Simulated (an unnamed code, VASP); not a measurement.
# VH2 in VASP and in the unnamed code

```
CELL_PARAMETERS angstrom
0.00000 2.10761 2.10761
2.10761 0.00000 2.10761
2.10761 2.10761 0.00000
ATOMIC_POSITIONS crystal
V 0.00000 0.00000 0.00000
H 0.25000 0.25000 0.25000
H 0.75000 0.75000 0.75000
```

Alike in both runs: functional PBE; k mesh 16 × 16 × 16; occupations fermi-dirac, width 0.15 eV; no spin polarisation.

The unnamed code relaxed the structure, and its values are those at the end. VASP's run is a single point on that final structure, the one shown.

|  | VASP | unnamed code |
| --- | --- | --- |
| version | VASP 6.6.1 | unnamed code |
| potentials or method | VASP PAW PBE potentials, release 64 (V_sv, H) | scalar-relativistic, plane waves, PAW |
| plane-wave cutoff (eV) | 520 | 420 |
| valence electrons in the cell | 15 | 15 |

|  | VASP | unnamed code | unnamed code less VASP |
| --- | --- | --- | --- |
| gap on the k mesh at the Fermi level (eV) | none | none | - |
| pressure (GPa) | 0.0 | 0.0 | -0.02 |

A gap of «none» marks a metal or a gap that the smearing closes.
